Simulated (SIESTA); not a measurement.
# TlCl in SIESTA: the effect of functional

Crystal: TlCl.

```
Tl Cl
1.0
     3.83400    0.00000    0.00000
     0.00000    3.83400    0.00000
     0.00000    0.00000    3.83400
Tl Cl
1 1
Direct
  0.00000 0.00000 0.00000
  0.50000 0.50000 0.50000
```

Alike in all runs:

| Property | Result |
| --- | --- |
| Program | SIESTA 5.4.2 |
| Task | band structure |
| Basis | DZP (energy shift 0.003 Ry; two zetas on semicore shells) |
| Grid cutoff | 800 Ry |
| Energy shift | 0.003 Ry |
| k mesh | 7 × 7 × 7 |
| Occupations | fermi-dirac, width 0.05 eV |
| Spin | no spin polarisation |

Task: One run gave: pressure -3.1 GPa. Which functional did it use?
A. WC
B. PW91
C. BLYP
D. LDA
E. RPBE

Result: D.

```csv
functional,potentials or basis,pressure (GPa)
LDA,PseudoDojo 0.4 standard (LDA files),-3.1
PBEsol,PseudoDojo 0.4 standard (PBEsol files),-1.4
AM05,PseudoDojo 0.4 standard (PBEsol files),-0.3
WC,PseudoDojo 0.4 standard (PBEsol files),-1.5
PW91,PseudoDojo 0.4 standard (PBE files),1.0
revPBE,PseudoDojo 0.4 standard (PBE files),2.8
RPBE,PseudoDojo 0.4 standard (PBE files),3.3
BLYP,PseudoDojo 0.4 standard (PBE files),3.7
```

Caveats: the basis of atomic orbitals isn't converged, which shifts pressures, moduli and gaps; the potentials were made for another functional, which shifts forces and pressure (some runs).

Runs at the PBE level aren't shown here.

Run times: 8 timed runs behind this (inputs of 2 atoms) needed 54 to 57 s of wall time each (median 56 s), on one thread of Arm Neoverse V2. Of these: LDA band structure, 54 s; BLYP band structure, 56 s; PBEsol band structure, 56 s; revPBE band structure, 56 s; PW91 band structure, 56 s; AM05 band structure, 57 s. This isn't a like-for-like benchmark. The hosts were shared with other jobs.
